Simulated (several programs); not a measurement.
**What each method gives for BaSnF₆ (R-3)**

BaSnF₆ (R-3) from a database structure, relaxed with r2SCAN in the unnamed code, was computed with several methods. It is trigonal, R-3 (No. 148); a = 7.407 Å, c = 7.383 Å in the conventional setting, 14.62 Å³ an atom. Ba is surrounded by 12 F at 2.80–2.92 Å; Sn is surrounded by 6 F at 1.97 Å; F is surrounded by 1 Sn at 1.97 Å and 2 Ba at 2.80–2.92 Å. The values are computed, spin-unpolarised, and not measurements.

Space group R-3:H (No. 148). a = 7.407 Å, b = 7.407 Å, c = 7.383 Å, α = 90.00°, β = 90.00°, γ = 120.00°

| atom | site | symmetry | x | y | z |
| --- | --- | --- | --- | --- | --- |
| Ba | 3a | -3. | 0.0000 | 0.0000 | 0.0000 |
| Sn | 3b | -3. | 0.0000 | 0.0000 | 0.5000 |
| F | 18f | 1 | 0.9330 | 0.7654 | 0.3343 |

Gaps and times are for a single point on this cell; volume and bulk modulus come from each method's own relaxation or energy curve at fixed shape, which is too stiff where a cell has free coordinates or axes. Times are rough, from shared hosts (Arm Neoverse V2), and each method has its own mesh and cell size. A double dagger marks a value from a curve with shape and coordinates held. Gaps from k meshes are read at a limited set of points (mesh, symmetry points, PBE's band edges), so each method's own least gap may be somewhat smaller. Minimal bases can be far off for gaps. Times of the plane-wave rungs are withheld (a dash), since they come from other jobs, hosts and meshes; the meshes of hybrids and Hartree-Fock don't converge their gaps to the digits shown. GLLB-SC's gap includes the derivative discontinuity. d marks a direct gap, i an indirect one (no mark: not told apart), a dash a value that wasn't computed or didn't pass its checks.

```json
{"method": "light PBE (260 eV, its own mesh)", "kind": "light plane-wave", "gap (eV)": "5.58 i", "own volume (Å³/atom)": "–", "bulk modulus (GPa)": "–", "atoms computed": "8", "processor time": "1.4 s"}
{"method": "PBE", "kind": "semilocal", "gap (eV)": "5.54 d", "own volume (Å³/atom)": "15.74", "bulk modulus (GPa)": "87‡", "atoms computed": "8", "processor time": "–"}
{"method": "PBE/SZV (CP2K)", "kind": "small basis", "gap (eV)": "4.10 d", "own volume (Å³/atom)": "–", "bulk modulus (GPa)": "–", "atoms computed": "8", "processor time": "–"}
{"method": "r2SCAN", "kind": "semilocal", "gap (eV)": "6.38 d", "own volume (Å³/atom)": "14.62", "bulk modulus (GPa)": "107‡", "atoms computed": "8", "processor time": "–"}
{"method": "PBE/DZVP (CP2K)", "kind": "small basis", "gap (eV)": "5.39 d", "own volume (Å³/atom)": "15.61‡", "bulk modulus (GPa)": "83‡", "atoms computed": "8", "processor time": "–"}
{"method": "GLLB-SC (GPAW)", "kind": "model potential", "gap (eV)": "9.66", "own volume (Å³/atom)": "–", "bulk modulus (GPa)": "–", "atoms computed": "8", "processor time": "–"}
{"method": "PBE+SOC", "kind": "semilocal", "gap (eV)": "5.55 d", "own volume (Å³/atom)": "–", "bulk modulus (GPa)": "–", "atoms computed": "8", "processor time": "–"}
{"method": "HSE06", "kind": "hybrid", "gap (eV)": "7.84 i", "own volume (Å³/atom)": "–", "bulk modulus (GPa)": "–", "atoms computed": "8", "processor time": "–"}
{"method": "PBE0", "kind": "hybrid", "gap (eV)": "8.61 i", "own volume (Å³/atom)": "–", "bulk modulus (GPa)": "–", "atoms computed": "8", "processor time": "–"}
```

Against HSE06 (7.84 eV) the nearest gap at the points sampled is that of PBE0 (+0.77 eV) and the farthest that of PBE/SZV (CP2K) (-3.74 eV). HSE06 is only a yardstick of convenience: for gaps this wide it usually falls short of measured ones, so a larger value can be the better one.

Volumes against r2SCAN's: PBE +7.7 %.

Only the rows marked +SOC include spin-orbit coupling.
